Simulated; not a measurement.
TaO$_{2}$: how the energy converges with the cutoff

TaO$_{2}$, P4_2/mnm, a = 5.007 Å, c = 2.876 Å. The structure is a Materials Project entry; whether it is the stable form wasn't checked. The program: PBEsol, PAW, cutoff varied, Γ-centred 8×8×12 mesh on 6 atoms, Gaussian smearing 0.10 eV; no spin polarisation. Single points at one geometry, the cutoff alone changed; ΔE is the energy at zero smearing over the run at 850 eV. The runs up to 380 eV lie under the cutoff recommended for these PAW datasets.

```
cutoff (eV)  ΔE (meV/atom)
        150       16166.79
        200        4503.49
        250              ?
        300         315.23
        350          64.71
        380          22.67
        420           4.92
        460           1.30
        520           0.86
        600           0.53
        700           0.32
```

**Question.** Assume ΔE falls exponentially with the cutoff, fit y = ln ΔE against x, the cutoff in eV, to the other rows, and predict the missing value.

**Answer.** y = 9.691, 8.413, 5.753, 4.170, 3.121, 1.593, 0.262, -0.151, -0.635, -1.139. Means x = 408.0, y = 3.1078; Σ(Δx)² = 263160, ΣΔxΔy = -5639; the slope is their ratio. y = 11.85 − 0.02143 x, a factor of ten per 107 eV. At 250 eV this gives ΔE = 660.17 meV/atom. The run gave 1238.56, a ratio of 0.53. Between neighbouring rows the decay runs from a factor of ten per 60 eV to one per 456 eV, so one exponential is only a rough guide. The fast fall gives way to a slow tail, so a fit to low cutoffs promises convergence too early.

Time and hardware: 12 of the runs behind this (PBEsol single point; inputs of 6 atoms) took 9 to 64 s of wall time each (median 19 s), on one thread of Intel Xeon Platinum 8375C (Ice Lake) or Intel Xeon at 2.5 GHz (Skylake/Cascade Lake). Launch command: `dft run input.yaml --threads 1 --pin off --max-ram 2560MiB --backend cpu --events-out ev --progress --plain --runs-dir out`. The hosts were shared, and the program was a development build.
